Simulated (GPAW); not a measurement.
TiSi:

```
Ti Si
1.0
     3.79895    0.00000    0.00000
     0.00000    1.80670    2.13948
     0.00000   -1.80670    2.13948
Ti Si
1 1
Cartesian
  0.0000 0.0000 0.1919
  1.8995 0.0000 2.3819
```

The cell comes from a database or a generator and needn't be the stable form of this composition.

Program: GPAW 26.7.0. Alike in all runs: no spin polarisation; cell as given; k mesh 7 × 10 × 10; cutoff (eV) 600; smearing fermi-dirac 0.05 eV.

Order these runs on this cell by their pressure, lowest first.
A. level LDA; potentials or basis the program's PAW data sets (release 1.2.1) made for this functional, pw; band path GXSRAZGYX1A1TY,ZT; band points 80
B. level PBEsol+U; potentials or basis PAW data sets generated in the run's folder for this functional, pw; U Ti d U = 4 eV
C. level PBEsol+U; potentials or basis PAW data sets generated in the run's folder for this functional, pw; U Ti d U = 8 eV
D. level RPBE; potentials or basis the program's PAW data sets (release 1.2.1) made for this functional, pw; band path GXSRAZGYX1A1TY,ZT; band points 80
E. level PBEsol+U; potentials or basis PAW data sets generated in the run's folder for this functional, pw; U Ti d U = 6 eV

A (-7.8 GPa), B (1.1 GPa), D (2.8 GPa), E (5.4 GPa), C (12.2 GPa).

Caveats: U without spin polarisation on a metal has little footing (some runs); the U is typed as a test and isn't derived for this compound (some runs).

Runs at the PBE level aren't shown here.

Wall-clock times with 2 atoms in the input: PBEsol+U single point (3 runs), 46 to 58 s each; LDA band structure, 51 s; RPBE band structure, 53 s. They ran on one thread of Arm Neoverse V1. Each time covers all that its run computed. The hosts were shared with other jobs, which can slow a run.
